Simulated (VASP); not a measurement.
# LaP (Fm-3m) in VASP: a series of runs

One crystal, LaP, is run at these levels: PBE; tasks: single point, relaxation of cell and atoms.

Everything below comes from runs of VASP 6.6.1. Logs are shortened: lines on timing, memory, paths and dates and some standing lists are left out, and cuts for length are marked.

**1. The structure**

Symmetry: Fm-3m, No. 225, cubic system. The conventional cell has a = 6.057 Å, b = 6.057 Å, c = 6.057 Å, α = 90.00°, β = 90.00°, γ = 90.00°. P (site symmetry m-3m) is surrounded by 6 La at 3.03 Å. Around La (site symmetry m-3m) lie 6 P at 3.03 Å.

**2. Single point, PBE**

INCAR

```
PREC = Accurate
ENCUT = 520
EDIFF = 1E-6
ISMEAR = 1
SIGMA = 0.0578
LREAL = False
LASPH = True
NELM = 80
ALGO = Normal
ISIF = 2
LWAVE = False
LCHARG = False
GGA = PE
NBANDS = 15
```

KPOINTS

```
regular mesh
0
Gamma
  5 5 5
```

POSCAR

```
LaP
1.0
    0.0000000000      3.0283396912      3.0283396912
    3.0283396912      0.0000000000      3.0283396912
    3.0283396912      3.0283396912      0.0000000000
P La
1 1
Direct
    0.5000000000      0.5000000000      0.5000000000
    0.0000000000      0.0000000000      0.0000000000
```

Potentials or basis: VASP PAW PBE potentials, release 64 (P, La).

The run is started by

```sh
$ cat potpaw_PBE.64/P/POTCAR potpaw_PBE.64/La/POTCAR > POTCAR
$ mpirun -np 1 vasp_std > vasp.out
```

OUTCAR:

```text
PREC = Accurate
   ENCUT = 520
   EDIFF = 1E-6
   ISMEAR = 1
   LREAL = False
   LASPH = True
   NELM = 80
   ISIF = 2
   GGA = PE

 ion  position               nearest neighbor table
   1  0.500  0.500  0.500-   2 3.03   2 3.03   2 3.03   2 3.03   2 3.03   2 3.03
   2  0.000  0.000  0.000-   1 3.03   1 3.03   1 3.03   1 3.03   1 3.03   1 3.03

  LATTYP: Found a face centered cubic cell.
 ALAT       =     6.0566793824

  Lattice vectors:

 A1 = (   0.0000000000,   3.0283396912,   3.0283396912)
 A2 = (   3.0283396912,   0.0000000000,   3.0283396912)
 A3 = (   3.0283396912,   3.0283396912,   0.0000000000)

Analysis of symmetry for initial positions (statically):
=====================================================================
 Subroutine PRICEL returns:
 Original cell was already a primitive cell.

 Routine SETGRP: Setting up the symmetry group for a
 face centered cubic supercell.

 Subroutine GETGRP returns: Found 48 space group operations
 (whereof 48 operations were pure point group operations)
 out of a pool of 48 trial point group operations.

The static configuration has the point symmetry O_h .

Analysis of symmetry for dynamics (positions and initial velocities):
=====================================================================
 Subroutine PRICEL returns:
 Original cell was already a primitive cell.

 Routine SETGRP: Setting up the symmetry group for a
 face centered cubic supercell.

 Subroutine GETGRP returns: Found 48 space group operations
 (whereof 48 operations were pure point group operations)
 out of a pool of 48 trial point group operations.

The dynamic configuration has the point symmetry O_h .

 Subroutine INISYM returns: Found 48 space group operations
 (whereof 48 operations are pure point group operations),
 and found     1 'primitive' translations

----------------------------------------------------------------------------------------

                                     Primitive cell

  volume of cell :      55.5448

  direct lattice vectors                    reciprocal lattice vectors
     0.000000000  3.028339691  3.028339691    -0.165106973  0.165106973  0.165106973
     3.028339691  0.000000000  3.028339691     0.165106973 -0.165106973  0.165106973
     3.028339691  3.028339691  0.000000000     0.165106973  0.165106973 -0.165106973

  length of vectors
     4.282719063  4.282719063  4.282719063     0.285973666  0.285973666  0.285973666

  position of ions in fractional coordinates (direct lattice)
     0.500000000  0.500000000  0.500000000
     0.000000000  0.000000000  0.000000000

  ion indices of the primitive-cell ions
   primitive index   ion index
                 1           1
                 2           2

----------------------------------------------------------------------------------------

 KPOINTS: regular mesh

Automatic generation of k-mesh.
 Grid dimensions read from file:
 generate k-points for:    5    5    5

 Generating k-lattice:

  Cartesian coordinates                     Fractional coordinates (reciprocal lattice)
    -0.033021395  0.033021395  0.033021395     0.200000000  0.000000000  0.000000000
     0.033021395 -0.033021395  0.033021395     0.000000000  0.200000000  0.000000000
     0.033021395  0.033021395 -0.033021395     0.000000000  0.000000000  0.200000000

  Length of vectors
     0.057194733  0.057194733  0.057194733

  Shift w.r.t. Gamma in fractional coordinates (k-lattice)
     0.000000000  0.000000000  0.000000000

 Subroutine IBZKPT returns following result:
 ===========================================

 Found     10 irreducible k-points:

 Following reciprocal coordinates:
            Coordinates               Weight
  0.000000  0.000000  0.000000      1.000000
  0.200000  0.000000  0.000000      8.000000
  0.400000  0.000000  0.000000      8.000000
  0.200000  0.200000  0.000000      6.000000
  0.400000  0.200000  0.000000     24.000000
 -0.400000  0.200000  0.000000     24.000000
 -0.200000  0.200000  0.000000     12.000000
  0.400000  0.400000  0.000000      6.000000
[... 46 lines left out ...]
  band No.  band energies     occupation
      1     -25.4975      2.00000
      2      -9.0195      2.00000
      3      -9.0195      2.00000
      4      -9.0195      2.00000
      5      -2.8071      2.00000
      6       6.4178      0.30228
      7       6.4178      0.30228
      8       6.4178      0.30226
      9       8.1246      0.00000
     10       8.1246      0.00000
     11       8.1246      0.00000
     12       8.9487      0.00000
     13       8.9501      0.00000
     14       8.9501      0.00000
     15       9.4853      0.00000

 k-point     2 :       0.2000    0.0000    0.0000
  band No.  band energies     occupation
      1     -25.4821      2.00000
      2      -9.2615      2.00000
      3      -9.0364      2.00000
      4      -9.0364      2.00000
      5      -2.3384      2.00000
      6       5.0610      2.00000
      7       5.5891      2.00000
      8       5.5891      2.00000
      9       8.1710      0.00000
     10       8.5726      0.00000
     11       8.5726      0.00000
     12       9.2613      0.00000
     13       9.2613      0.00000
     14       9.2756      0.00000
     15       9.4896      0.00000

 k-point     3 :       0.4000    0.0000    0.0000
  band No.  band energies     occupation
      1     -25.4571      2.00000
      2      -9.6089      2.00000
      3      -9.0633      2.00000
      4      -9.0633      2.00000
      5      -1.5345      2.00000
      6       3.5555      2.00000
      7       4.7968      2.00000
      8       4.7968      2.00000
      9       8.6579      0.00000
     10       9.0388      0.00000
     11       9.0388      0.00000
     12       9.3419      0.00000
     13       9.3419      0.00000
     14       9.4239      0.00000
     15       9.4966      0.00000
[... 91 lines left out ...]
 k-point     9 :      -0.4000    0.4000    0.0000
  band No.  band energies     occupation
      1     -25.4393      2.00000
      2      -9.4368      2.00000
      3      -9.3176      2.00000
      4      -9.1729      2.00000
      5      -2.1834      2.00000
      6       5.0527      2.00000
      7       5.3369      2.00000
      8       5.6243      2.00000
      9       7.3615     -0.00000
     10       9.1686      0.00000
     11       9.1784      0.00000
     12       9.2980      0.00000
     13       9.3222      0.00000
     14       9.4108      0.00000
     15       9.5163      0.00000

 k-point    10 :      -0.4000    0.4000    0.2000
  band No.  band energies     occupation
      1     -25.4423      2.00000
      2      -9.4444      2.00000
      3      -9.2847      2.00000
      4      -9.1808      2.00000
      5      -1.9864      2.00000
      6       4.5029      2.00000
      7       5.1669      2.00000
      8       5.3845      2.00000
      9       8.1447      0.00000
     10       8.9273      0.00000
     11       9.2405      0.00000
     12       9.2517      0.00000
     13       9.3319      0.00000
     14       9.4108      0.00000
     15       9.4637      0.00000

------------------------ aborting loop because EDIFF is reached ----------------------------------------

  FORCE on cell =-STRESS in cart. coord.  units (eV):
  Direction    XX          YY          ZZ          XY          YZ          ZX
  --------------------------------------------------------------------------------------
  -------------------------------------------------------------------------------------
  Total       -0.0548444     -0.0548444     -0.0548444      0.0000000      0.0000000      0.0000000
  in kB       -1.5819727     -1.5819727     -1.5819727      0.0000000      0.0000000      0.0000000
  external PRESSURE =      -1.5819727 kB  Pullay stress =       0.0000000 kB

 VOLUME and BASIS-vectors are now :
 -----------------------------------------------------------------------------
  energy-cutoff  :      520.00
  volume of cell :       55.54
      direct lattice vectors                 reciprocal lattice vectors
     0.000000000  3.028339691  3.028339691    -0.165106973  0.165106973  0.165106973
     3.028339691  0.000000000  3.028339691     0.165106973 -0.165106973  0.165106973
     3.028339691  3.028339691  0.000000000     0.165106973  0.165106973 -0.165106973

 POSITION                                       TOTAL-FORCE (eV/Angst)
 -----------------------------------------------------------------------------------
      3.02834      3.02834      3.02834         0.000000      0.000000      0.000000
      0.00000      0.00000      0.00000         0.000000      0.000000     -0.000000
 -----------------------------------------------------------------------------------
    total drift:                                0.000000     -0.000000     -0.000000

  FREE ENERGIE OF THE ION-ELECTRON SYSTEM (eV)
  ---------------------------------------------------
  free  energy   TOTEN  =       -13.4285004838 eV

  energy  without entropy=      -13.4275558805  energy(sigma->0) =      -13.42818562
```

Run time: 11 s. Hardware: 1 thread of Intel Xeon Platinum 8488C (Sapphire Rapids), shared host; peak memory 0.18 GiB.

Results:

| Quantity | Value |
| --- | --- |
| Free energy | -13.4285 eV |
| Pressure | -0.2 GPa |
| Band gap on the k mesh | none (metal or under the smearing width) |

**3. Relaxation of cell and atoms, PBE**

This run uses another cell than the first one, of 28.50 Å³/atom, 1.026 times its volume.

INCAR

```
PREC = Accurate ; ENCUT = 600
EDIFF = 1E-7 ; ISMEAR = 1
SIGMA = 0.0578 ; LREAL = False
LASPH = True ; NELM = 100
ALGO = Fast ; ISIF = 3
LWAVE = False ; LCHARG = False
GGA = PE ; IBRION = 2
NSW = 60 ; EDIFFG = -0.01
```

KPOINTS is that of step 2.

POSCAR

```
LaP
1.0
    0.0000000000      3.0545140000      3.0545140000
    3.0545140000      0.0000000000      3.0545140000
    3.0545140000      3.0545140000      0.0000000000
P La
1 1
Direct
    0.5000000000      0.5000000000      0.5000000000
    0.0000000000      0.0000000000      0.0000000000
```

Potentials or basis: VASP PAW PBE potentials, release 64 (P, La).

The run is started by

```sh
$ cat potpaw_PBE.64/P/POTCAR potpaw_PBE.64/La/POTCAR > POTCAR
$ mpirun -np 1 vasp_std > vasp.out
```

It took 82 s on 1 thread of Intel Xeon Platinum 8488C (Sapphire Rapids), shared host; peak memory 0.22 GiB.

Results (log left out):

| Quantity | Value |
| --- | --- |
| Free energy | -13.4294 eV |
| Relaxed volume | 27.71 Å³/atom |
| Relaxed cell | a = 4.280 Å, b = 4.280 Å, c = 4.280 Å, α = 60.00°, β = 60.00°, γ = 60.00° |
| Space group after relaxing (to 0.05 Å) | Fm-3m (No. 225) |
| Energy gained by relaxing | 4.6 meV/atom |
| Ionic steps | 3 |
| Pressure after relaxing | 0.0 GPa |
| Band gap on the k mesh | none (metal or under the smearing width) |

Step by step:
```csv
step,energy change (eV),largest force (eV/Å),pressure (GPa),volume (Å³)
1,0.0000,0.0000,-1.82,57.00
2,-0.0047,0.0000,1.42,54.37
3,-0.0092,0.0000,0.00,55.42
```

Final structure:
```xyz
2
Lattice="0.0000 3.0261 3.0261 3.0261 0.0000 3.0261 3.0261 3.0261 0.0000" Properties=species:S:1:pos:R:3 pbc="T T T"
P     3.0261    3.0261    3.0261
La    0.0000    0.0000    0.0000
```

Levels at points of the mesh, in eV from the Fermi level:
```csv
k point,band 6,band 7,band 8,band 9,band 10,band 11
"(0.00, 0.00, 0.00)",0.03,0.03,0.03,1.74,1.74,1.74
```

**4. Single point, PBE**

INCAR

```
PREC     = Accurate       # precision mode
ENCUT    = 520            # plane-wave cutoff, eV
EDIFF    = 1E-6           # SCF threshold, eV
ISMEAR   = 1              # smearing method
SIGMA    = 0.0578         # smearing width, eV
LREAL    = False          # projectors in reciprocal space
LASPH    = True           # aspherical terms in the spheres
NELM     = 80             # most SCF steps
ALGO     = Fast           # electronic algorithm
ISIF     = 2              # what is computed and relaxed
LWAVE    = False          # write WAVECAR
LCHARG   = True           # write CHGCAR
GGA      = PE             # functional
LELF     = True           # ELF
LVHAR    = True         
NBANDS   = 15             # bands
```

KPOINTS

```
Automatic mesh
0
Gamma
  5 5 5
```

POSCAR

```
LaP
1.0
    0.0000000000      3.0283391219      3.0283391219
    3.0283391219      0.0000000000      3.0283391219
    3.0283391219      3.0283391219      0.0000000000
P La
1 1
Direct
    0.5000000000      0.5000000000      0.5000000000
    0.0000000000      0.0000000000      0.0000000000
```

The run is started by

```sh
$ cat potpaw_PBE.64/P/POTCAR potpaw_PBE.64/La/POTCAR > POTCAR
$ mpirun -np 1 vasp_std > vasp.out
```

Run time: 19 s. Hardware: 1 thread of Intel Xeon Platinum 8488C (Sapphire Rapids), shared host; peak memory 0.18 GiB.

The run converged. Its results:

- Free energy: -13.4285 eV
- Pressure: -0.2 GPa
- Band gap on the k mesh: none (metal or under the smearing width)

Levels at points of the mesh, in eV from the Fermi level:
| k point | band 5 | band 6 | band 7 | band 8 | band 9 | band 10 | band 11 | band 12 |
| --- | --- | --- | --- | --- | --- | --- | --- | --- |
| (0.00, 0.00, 0.00) | -9.20 | 0.03 | 0.03 | 0.03 | 1.73 | 1.73 | 1.73 | 2.56 |

**5. Relaxation of cell and atoms, PBE**

This run uses another cell than the first one, of 28.50 Å³/atom, 1.026 times its volume.

INCAR

```
SYSTEM = LaP
  PREC = Accurate
  ENCUT = 600
  EDIFF = 1E-6
  ISMEAR = 1
  SIGMA = 0.0578
  LREAL = .False.
  LASPH = .True.
  NELM = 100
  ALGO = Fast
  ISIF = 3
  LWAVE = .False.
  LCHARG = .False.
  GGA = PE
  IBRION = 2
  NSW = 60
  EDIFFG = -0.01
```

KPOINTS

```
regular mesh
0
Gamma
  5 5 5
  0 0 0
```

POSCAR

```
LaP
1.0
    0.0000000000      3.0545140000      3.0545140000
    3.0545140000      0.0000000000      3.0545140000
    3.0545140000      3.0545140000      0.0000000000
P La
1 1
Direct
    0.5000000000      0.5000000000      0.5000000000
    0.0000000000      0.0000000000      0.0000000000
```

The run is started by

```sh
$ cat potpaw_PBE.64/P/POTCAR potpaw_PBE.64/La/POTCAR > POTCAR
$ mpirun -np 1 vasp_std > vasp.out
```

Run time: 54 s. Hardware: 1 thread of Intel Xeon Platinum 8488C (Sapphire Rapids), shared host; peak memory 0.22 GiB.

The run converged. Its results:

```
Free energy                            : -13.4294 eV
Relaxed volume                         : 27.71 Å³/atom
Relaxed cell                           : a = 4.280 Å, b = 4.280 Å, c = 4.280 Å, α = 60.00°, β = 60.00°, γ = 60.00°
Space group after relaxing (to 0.05 Å) : Fm-3m (No. 225)
Energy gained by relaxing              : 4.6 meV/atom
Ionic steps                            : 3
Pressure after relaxing                : 0.0 GPa
Band gap on the k mesh                 : none (metal or under the smearing width)
```

The path:
| step | energy change (eV) | largest force (eV/Å) | pressure (GPa) | volume (Å³) |
| --- | --- | --- | --- | --- |
| 1 | 0.0000 | 0.0000 | -1.82 | 57.00 |
| 2 | -0.0047 | 0.0000 | 1.46 | 54.37 |
| 3 | -0.0092 | 0.0000 | -0.02 | 55.42 |

Final structure:
```yaml
crystal:
  lattice:
    - [0.00000, 3.02607, 3.02607]
    - [3.02607, 0.00000, 3.02607]
    - [3.02607, 3.02607, 0.00000]
  atoms:
    - { symbol: P, position: [0.50000, 0.50000, 0.50000] }
    - { symbol: La, position: [0.00000, 0.00000, 0.00000] }
```

Levels at points of the mesh, in eV from the Fermi level:
| k point | band 4 | band 5 | band 6 | band 7 | band 8 | band 9 | band 10 | band 11 | band 12 |
| --- | --- | --- | --- | --- | --- | --- | --- | --- | --- |
| (0.00, 0.00, 0.00) | -15.40 | -9.20 | 0.03 | 0.03 | 0.03 | 1.74 | 1.74 | 1.74 | 2.57 |

The run has no spin-orbit coupling, so splittings on La are missing.

**6. Single point, PBE**

INCAR

```
ALGO = Normal ; EDIFF = 1E-6
ENCUT = 520 ; GGA = PE
ISIF = 2 ; ISMEAR = 1
LASPH = T ; LCHARG = T
LELF = T ; LREAL = F
LVHAR = T ; LWAVE = F
NBANDS = 15 ; NELM = 80
PREC = Accurate ; SIGMA = 0.0578
```

KPOINTS

```
k-points
0
Gamma
  5 5 5
```

POSCAR

```
LaP
1.0
    0.0000000000      3.0283401333      3.0283401333
    3.0283401333      0.0000000000      3.0283401333
    3.0283401333      3.0283401333      0.0000000000
P La
1 1
Direct
    0.5000000000      0.5000000000      0.5000000000
    0.0000000000      0.0000000000      0.0000000000
```

Potentials or basis: VASP PAW PBE potentials, release 64 (P, La).

The run is started by

```sh
$ cat potpaw_PBE.64/P/POTCAR potpaw_PBE.64/La/POTCAR > POTCAR
$ mpirun -np 1 vasp_std > vasp.out
```

Run time: 10 s. Hardware: 1 thread of Intel Xeon Platinum 8488C (Sapphire Rapids), shared host; peak memory 0.18 GiB.

Results (log left out):

| Property | Result |
| --- | --- |
| Free energy | -13.4285 eV |
| Pressure | -0.2 GPa |
| Band gap on the k mesh | none (metal or under the smearing width) |

Levels at points of the mesh, in eV from the Fermi level:
```
           k point  band 5  band 6  band 7  band 8  band 9  band 10  band 11  band 12
(0.00, 0.00, 0.00)   -9.20    0.03    0.03    0.03    1.73     1.73     1.73     2.56
```

Spin-orbit coupling is left out, which matters for the levels of La.

**7. Relaxation of cell and atoms, PBE**

This run uses another cell than the first one, of 28.50 Å³/atom, 1.026 times its volume.

INCAR

```
SYSTEM = LaP
ALGO = Fast
EDIFF = 1E-6
EDIFFG = -0.01
ENCUT = 600
GGA = PE
IBRION = 2
ISIF = 3
ISMEAR = 1
LASPH = .TRUE.
LCHARG = .FALSE.
LREAL = .FALSE.
LWAVE = .FALSE.
NELM = 80
NSW = 60
PREC = Accurate
SIGMA = 0.0578
```

KPOINTS

```
k-points
0
G
  5 5 5
  0 0 0
```

POSCAR

```
LaP
1.0
    0.0000000000      3.0545140000      3.0545140000
    3.0545140000      0.0000000000      3.0545140000
    3.0545140000      3.0545140000      0.0000000000
P La
1 1
Direct
    0.5000000000      0.5000000000      0.5000000000
    0.0000000000      0.0000000000      0.0000000000
```

The run is started by

```sh
$ cat potpaw_PBE.64/P/POTCAR potpaw_PBE.64/La/POTCAR > POTCAR
$ mpirun -np 1 vasp_std > vasp.out
```

Wall time 54 s (1 thread of Intel Xeon Platinum 8488C (Sapphire Rapids), shared host); peak memory 0.22 GiB.

It converged, with:

| Property | Result |
| --- | --- |
| Free energy | -13.4294 eV |
| Relaxed volume | 27.71 Å³/atom |
| Relaxed cell | a = 4.280 Å, b = 4.280 Å, c = 4.280 Å, α = 60.00°, β = 60.00°, γ = 60.00° |
| Space group after relaxing (to 0.05 Å) | Fm-3m (No. 225) |
| Energy gained by relaxing | 4.6 meV/atom |
| Ionic steps | 3 |
| Pressure after relaxing | 0.0 GPa |
| Band gap on the k mesh | none (metal or under the smearing width) |

The path:
```csv
step,energy change (eV),largest force (eV/Å),pressure (GPa),volume (Å³)
1,0.0000,0.0000,-1.82,57.00
2,-0.0047,0.0000,1.46,54.37
3,-0.0092,0.0000,-0.02,55.42
```

Final structure:
```cif
data_structure
_symmetry_space_group_name_H-M 'P 1'
_symmetry_Int_Tables_number 1
_cell_length_a 4.2795
_cell_length_b 4.2795
_cell_length_c 4.2795
_cell_angle_alpha 60.000
_cell_angle_beta 60.000
_cell_angle_gamma 60.000
_cell_volume 55.42
loop_
_atom_site_label
_atom_site_type_symbol
_atom_site_fract_x
_atom_site_fract_y
_atom_site_fract_z
_atom_site_occupancy
P1 P 0.50000 0.50000 0.50000 1
La1 La 0.00000 0.00000 0.00000 1
```

Levels at points of the mesh, in eV from the Fermi level:
| k point | band 6 | band 7 | band 8 | band 9 | band 10 | band 11 |
| --- | --- | --- | --- | --- | --- | --- |
| (0.00, 0.00, 0.00) | 0.03 | 0.03 | 0.03 | 1.74 | 1.74 | 1.74 |
